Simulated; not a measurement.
KTaO3:

```
CELL_PARAMETERS angstrom
3.98830 0.00000 0.00000
0.00000 3.98830 0.00000
0.00000 0.00000 3.98830
ATOMIC_POSITIONS crystal
Ta 0.00000 0.00000 0.00000
K 0.50000 0.50000 0.50000
O 0.00000 0.00000 0.50000
O 0.00000 0.50000 0.00000
O 0.50000 0.00000 0.00000
```

Base run:

| Item | Value |
| --- | --- |
| Program | unnamed code |
| Functional | PBEsol |
| Potentials or basis | all-electron LAPW, scalar-relativistic |
| Cutoff | 432 eV (chosen from the basis error) |
| Basis error allowed | 0.002 eV/atom |
| k mesh | 7 × 7 × 7 |
| Occupations | fermi-dirac, width 0.05 eV |
| Spin | no spin polarisation |

Its results: band gap on the k mesh 2.20 eV, indirect (least direct gap 2.74 eV); pressure -0.4 GPa.

**Question.** The run is repeated on the same cell with these changes: functional from PBEsol to r2SCAN. What comes out?

**Answer.** Band gap on the k mesh 2.70 eV, indirect (least direct gap 3.28 eV); pressure 0.3 GPa.

r2SCAN gives the wider gap, since meta-GGAs in the generalised Kohn-Sham scheme recover part of the derivative discontinuity.

Caveats: spin-orbit coupling is left out, which moves the levels of the heavy elements.

A k mesh can miss the band edges.

Wall time of the runs with 5 atoms in the input: PBEsol band structure, 28 s; r2SCAN band structure, 30 s. They ran on 4 threads of Intel Xeon at 2.5 GHz (Skylake/Cascade Lake). Each time covers all that its run computed. The hosts were shared, so the times are rough. The program was a development build.
